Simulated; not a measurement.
Runs of the program on TePtSe. Symmetry: P3m1, No. 156, trigonal system. The conventional cell has a = 3.908 Å, b = 3.908 Å, c = 5.342 Å, α = 90.00°, β = 90.00°, γ = 120.00°. Pt (site symmetry 3m) has 3 Se at 2.59 Å and 3 Te at 2.65 Å as nearest neighbours. Around Te (site symmetry 3m) lie 3 Pt at 2.65 Å. Around Se (site symmetry 3m) lie 3 Pt at 2.59 Å. The cell comes from a database or a generator and needn't be the stable form of this composition.

```csv
potentials or basis,cutoff (eV),basis error allowed,pressure (GPa),largest force (eV/Å)
all-electron PAW datasets made for the crystal,340,-,-2.4,0.11
"all-electron LAPW, inner shells corrected to Dirac's equation",273,0.002 eV/atom,-2.4,0.10
"all-electron LAPW, non-relativistic",272,0.002 eV/atom,(a),1.20
"all-electron LAPW, scalar-relativistic",273,0.002 eV/atom,-2.4,0.11
```

Alike in all rows: task band structure; level PBEsol; no spin polarisation; cell as given; k mesh 8 × 8 × 5; smearing fermi-dirac 0.05 eV.

**Question.** Estimate the missing entries.

**Answer.** (a) 5.7.

Caveats: relativity is left out, which matters for the heavier elements (some runs); forces of over 1 eV/Å show positions far from the minimum, so gaps and moduli don't describe the material at rest (some runs).

The runs don't all hold the same shells in valence.

Run times: 4 timed runs behind this (PBEsol band structure; inputs of 3 atoms) needed 44 to 50 s of wall time each, on 2 threads of Arm Neoverse V2. Launch command: `dft run input.yaml --threads 2 --pin off --max-ram 8192MiB --backend cpu --events-out ev --progress --plain --runs-dir out`. The hosts were shared, and the program was a development build.
